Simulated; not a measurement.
**Convergence of TaB2Mo with the k-point mesh**

Method: DFT r2SCAN, scalar-relativistic, plane waves, PAW.

```yaml
crystal:
  lattice:
    - [3.12205, 0.00000, 0.00000]
    - [0.00000, 1.61160, 4.28445]
    - [0.00000, -1.61160, 4.28445]
  atoms:
    - { symbol: Ta, position: [0.00000, 0.14600, 0.14600] }
    - { symbol: B, position: [0.50000, 0.55863, 0.55863] }
    - { symbol: B, position: [0.00000, 0.43972, 0.43972] }
    - { symbol: Mo, position: [0.50000, 0.85565, 0.85565] }
```

| Property | Result |
| --- | --- |
| plane-wave cutoff | 500 eV |
| occupation rule | Gaussian smearing, 0.1 eV |
| spin treatment | unpolarised |

The atoms are held and the k-point mesh is swept. Energies are extrapolated to zero smearing and count from the reference run, 18×18×18. The cell isn't necessarily relaxed at this level. The meshes are Γ-centred. Spin–orbit coupling is left out. Pressure is positive in compression.

Task: Tried: 1×1×1, 2×2×2, 4×4×4, 6×6×6, 8×8×8, 10×10×10, 12×12×12, 12×14×14, 14×14×14, 14×16×16, 18×18×18. From which k-point mesh on does the energy per atom stay within 100, 10 and 1 meV of the reference?

Result: 4×4×4 for 100 meV, 6×6×6 for 10 meV, 10×10×10 for 1 meV. The reference itself isn't shown to be converged. At 6×6×6, where the energy is within 10 meV, force components still miss by up to 0.078 eV/Å, where the largest force is 0.070 eV/Å.

| mesh | ΔE (meV/atom) | P (GPa) | largest change of a force component (eV/Å) | irreducible points |
| --- | --- | --- | --- | --- |
| 1×1×1 | 1450 | 14.57 | 6.906 | 1 |
| 2×2×2 | 216 | 4.56 | 0.937 | 6 |
| 4×4×4 | 16.8 | -0.19 | 0.148 | 21 |
| 6×6×6 | 2.60 | -0.68 | 0.078 | 52 |
| 8×8×8 | 1.82 | -0.70 | 0.030 | 105 |
| 10×10×10 | 0.43 | -0.70 | 0.037 | 186 |
| 12×12×12 | 0.09 | -0.72 | 0.013 | 301 |
| 12×14×14 | 0.22 | -0.71 | 0.004 | 399 |
| 14×14×14 | 0.26 | -0.72 | 0.008 | 456 |
| 14×16×16 | 0.34 | -0.72 | 0.005 | 584 |
| 18×18×18 | 0.00 | -0.72 | 0.000 | 910 |

Timing: 11 timed runs behind this (r2SCAN single point; inputs of 4 atoms) took 0.67 to 21 s of wall time each (median 4.7 s), on 2 threads (processor not recorded). The program was a development build.
